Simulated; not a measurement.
Crystal: GaAgS2.

```
CELL_PARAMETERS angstrom
-2.87700 2.87700 5.14750
2.87700 -2.87700 5.14750
2.87700 2.87700 -5.14750
ATOMIC_POSITIONS crystal
Ag 0.75000 0.25000 0.50000
Ag 0.00000 0.00000 0.00000
Ga 0.25000 0.75000 0.50000
Ga 0.50000 0.50000 0.00000
S 0.17900 0.62500 0.05400
S 0.87500 0.82100 0.44600
S 0.57100 0.12500 0.94600
S 0.37500 0.42900 0.55400
```

| Property | Result |
| --- | --- |
| Program | unnamed code |
| Task | single point |
| Functional | PBE |
| Potentials or basis | all-electron LAPW, scalar-relativistic |
| Cutoff | 313 eV (chosen from the basis error) |
| Basis error allowed | 0.001 eV/atom |
| k mesh | 7 × 7 × 7 |
| Occupations | fermi-dirac, width 0.05 eV |
| Spin | no spin polarisation |

On this cell: pressure 4.1 GPa; largest force 1.068 eV/Å; band gap on the k mesh 1.39 eV, direct.

The same run follows on a disturbed copy (atoms moved at random, drawn with an rms of 0.05 Å):

```
Ag Ga S
1.0
    -2.87700    2.87700    5.14750
     2.87700   -2.87700    5.14750
     2.87700    2.87700   -5.14750
Ag Ga S
2 2 4
Direct
  0.75062 0.25622 0.49847
  0.99715 0.99725 0.99184
  0.24358 0.74575 0.49349
  0.51478 0.50363 0.01678
  0.17262 0.62199 0.05368
  0.87504 0.81929 0.44583
  0.56660 0.12014 0.94494
  0.37905 0.42457 0.56602
```

Question: What does the disturbed cell give?

Answer: The energy moves by +12.8 meV/atom; pressure 4.3 GPa; largest force 1.646 eV/Å; band gap on the k mesh 1.40 eV, direct.

Forces in eV/Å, atoms in the order of the input:
```
Ag   0.016 -0.001 -0.096
Ag   0.107  0.091 -0.072
Ga  -0.209  0.670 -0.276
Ga  -0.020 -0.686 -0.839
S   -0.514 -0.774  0.532
S    1.609  0.273  0.210
S   -0.012  1.126  0.054
S   -0.977 -0.699  0.486
```

Stress tensor (GPa, compression positive):
```
 4.23  1.41 -0.18
 1.41  4.35  0.40
-0.18  0.40  4.33
```

Caveats: forces of over 1 eV/Å show positions far from the minimum, so gaps and moduli don't describe the material at rest (some runs).

Timing: of two timed runs behind this (PBE single point; inputs of 8 atoms), the shorter needed 2.6 min of wall time and the longer 15 min, on 4 threads of Intel Xeon at 2.5 GHz (Skylake/Cascade Lake). Launch command: `dft run input.yaml --threads 4 --pin off --max-ram 12288MiB --backend cpu --events-out ev --progress --plain --runs-dir out`. The hosts were shared with other jobs. The program was a development build.
